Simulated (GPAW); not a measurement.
# Ag: equation of state with LDA

Ag:

```xyz
1
Lattice="0.0000 2.0427 2.0427 2.0427 0.0000 2.0427 2.0427 2.0427 0.0000" Properties=species:S:1:pos:R:3 pbc="T T T"
Ag    0.0000    0.0000    0.0000
```

| Item | Value |
| --- | --- |
| Program | GPAW 26.7.0 |
| Task | equation of state |
| Functional | LDA |
| Potentials or basis | JTH PAW 2.0, LDA |
| Cutoff | 600 eV |
| Basis | pw |
| k mesh | 11 × 11 × 11 |
| Occupations | fermi-dirac, width 0.05 eV |
| Spin | no spin polarisation |
| Maxiter | 150 |
| Eos scales | [0.94, 0.96, 0.98, 1.0, 1.02, 1.04, 1.06] |
| Data set | Ag jth |

```yaml
Equilibrium_volume: "16.02 Å³/atom (rough: see the caveat)"
Bulk_modulus: 143 GPa (rough)
```

Energy against volume, from the lowest point:
| volume (Å³/atom) | energy (meV/atom) |
| --- | --- |
| 16.025 | 0.00 |
| 16.366 | 3.61 |
| 16.707 | 11.95 |
| 17.048 | 25.74 |
| 17.389 | 43.74 |
| 17.730 | 64.91 |
| 18.071 | 89.24 |

Run time: 33 s on 1 thread of Intel(R) Xeon(R) 6975P-C (Granite Rapids) (shared host), peak memory 0.2 GiB.

Caveat: the minimum lies near or beyond the end of the volumes run; the program truncates these outside data sets.
